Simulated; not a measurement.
## YSi$_{2}$Os$_{2}$: computed properties

Computed with an electronic-structure code, DFT r2SCAN, scalar-relativistic, plane waves, PAW.

Settings: cutoff 500 eV, Γ-centred mesh 12×12×12 on the computed 5-atom cell, Gaussian smearing of 0.10 eV; no spin polarisation.

The structure is relaxed at this level of theory with its symmetry kept. Whether it is the stable form of this composition wasn't checked.

The structure is tetragonal, space group I4/mmm (No. 139). The conventional cell has a = 4.165 Å, b = 4.165 Å, c = 9.616 Å, α = 90.00°, β = 90.00°, γ = 90.00°. Y (site symmetry 4/mmm) is surrounded by 8 Os at 3.18 Å and 10 Si at 3.20 to 3.56 Å. Si (site symmetry 4mm) is surrounded by 4 Os at 2.38 Å and 1 Si at 2.50 Å. Os (site symmetry -4m2) has 4 Si at 2.38 Å as nearest neighbours.

| Property | Result |
| --- | --- |
| Volume per atom | 16.68 Å³ |
| Generalised Kohn–Sham band gap | none (metal) |
| Density of states at the Fermi level | 2.55 states/eV per cell |
| Löwdin character within 0.5 eV of the Fermi level | Os 5d 55 %, Y 4d 22 %, Si 3p 11 %, unprojected 5 % |
| Bulk modulus | 173 GPa |
| Its pressure derivative | 5.3 |
| Bader charges (e) | Y (1 in the cell) 1.81, Si (2 in the cell) 0.67, Os (2 in the cell) -1.58 |

Spin-orbit coupling is left out, which matters for the bands of heavy elements.

Wall time of the runs with 5 atoms in the input, where recorded: r2SCAN fixed-volume relaxation (7 runs), 3.2 to 3.8 min each; r2SCAN single point, 3.9 min; r2SCAN cell relaxation, 4 min. They ran on one thread of Arm Neoverse V1. This isn't a like-for-like benchmark. The hosts were shared, and the program was a development build.
